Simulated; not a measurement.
Level of theory: DFT PBE, scalar-relativistic, plane waves, PAW. Settings: cutoff 420 eV, Γ-centred meshes spaced at most about 0.3 Å⁻¹, and about 0.25 Å⁻¹ or finer for metals (2π included), Gaussian smearing. No spin polarisation.

All energies are static (0 K, no zero-point motion).

Two relaxed structures of Ta3Sb:

A.

```
CELL_PARAMETERS angstrom
5.29715 0.00000 0.00000
0.00000 5.29715 0.00000
0.00000 0.00000 5.29715
ATOMIC_POSITIONS crystal
Ta 0.25000 0.00000 0.50000
Ta 0.50000 0.75000 0.00000
Ta 0.75000 0.00000 0.50000
Ta 0.50000 0.25000 0.00000
Ta 0.00000 0.50000 0.75000
Ta 0.00000 0.50000 0.25000
Sb 0.00000 0.00000 0.00000
Sb 0.50000 0.50000 0.50000
```

B.

```
CELL_PARAMETERS angstrom
5.92776 0.00000 0.00000
-2.96388 5.13359 0.00000
0.00000 0.00000 4.97885
ATOMIC_POSITIONS crystal
Ta 0.84149 0.15851 0.25000
Ta 0.31701 0.15851 0.25000
Ta 0.84149 0.68299 0.25000
Ta 0.68299 0.84149 0.75000
Ta 0.15851 0.31701 0.75000
Ta 0.15851 0.84149 0.75000
Sb 0.33333 0.66667 0.25000
Sb 0.66667 0.33333 0.75000
```

Problem. Which form is favoured at zero pressure, and by what margin per atom?

Solution. A is lower, by 149 meV/atom. A has the A15 type, space group Pm-3n (No. 223), 18.6 Å³/atom and no gap on its mesh; B has the Ni3Sn (D0_19) type, space group P6_3/mmc (No. 194), 18.9 Å³/atom and no gap. Counting Ta atoms around Sb (those within 1.25 times the shortest such distance or 1.15 times the sum of covalent radii, 1.27 where that leaves under three), A and B both have Sb 12. Origin: A, reached from a cell as deposited in COD, among other starts; B, invented.

Spin–orbit coupling, which can matter for Sb and Ta, is left out. Cells relaxed within their symmetry can be saddle points.
